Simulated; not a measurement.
# NbRh: band structure with PBE

NbRh:

```
Rh Nb
1.0
     2.84200    0.00000    0.00000
     0.00000    2.84200    0.00000
     0.00000    0.00000    3.80900
Rh Nb
1 1
Cartesian
  1.4210 1.4210 1.9045
  0.0000 0.0000 0.0000
```

```json
{
  "Program": "unnamed code",
  "Task": "band structure",
  "Functional": "PBE",
  "Potentials or basis": "built-in PAW",
  "Cutoff": "420 eV (not typed: the program's choice for these potentials)",
  "k mesh": "9 × 9 × 7",
  "Occupations": "fermi-dirac, width 0.05 eV",
  "Spin": "no spin polarisation",
  "Path": "[[\"G\", \"X\", \"M\", \"G\", \"Z\", \"R\", \"A\", \"Z\"], [\"X\", \"R\"], [\"M\", \"A\"]]",
  "Points for each segment of the path": "14"
}
```

- Pressure: 7.3 GPa
- Band gap on the k mesh: none (metal or under the smearing width)

Stress tensor (GPa, compression positive):
```
6.03 0.00 0.00
0.00 6.03 0.00
0.00 0.00 9.70
```

Levels at the corners of the path, in eV from the Fermi level:
| point | band 13 | band 14 | band 15 | band 16 | band 17 | band 18 |
| --- | --- | --- | --- | --- | --- | --- |
| Γ | -2.26 | -0.93 | -0.70 | 1.21 | 4.17 | 4.17 |
| X | -1.82 | -1.58 | -1.44 | -1.30 | 1.26 | 2.60 |
| M | 0.55 | 1.41 | 3.40 | 3.40 | 3.71 | 3.71 |
| Γ | -2.26 | -0.93 | -0.70 | 1.21 | 4.17 | 4.17 |
| Z | -1.53 | -1.53 | -1.46 | -0.53 | 1.33 | 1.94 |
| R | -2.38 | -0.40 | 1.03 | 1.10 | 1.64 | 3.21 |
| A | -1.91 | -1.91 | -1.29 | 0.55 | 2.76 | 6.03 |
| Z | -1.53 | -1.53 | -1.46 | -0.53 | 1.33 | 1.94 |
| X | -1.82 | -1.58 | -1.44 | -1.30 | 1.26 | 2.60 |
| R | -2.38 | -0.40 | 1.03 | 1.10 | 1.64 | 3.21 |
| M | 0.55 | 1.41 | 3.40 | 3.40 | 3.71 | 3.71 |
| A | -1.91 | -1.91 | -1.29 | 0.55 | 2.76 | 6.03 |

It took 1.6 s on 2 threads of Arm Neoverse V2 (shared host), peak memory 0.31 GiB.
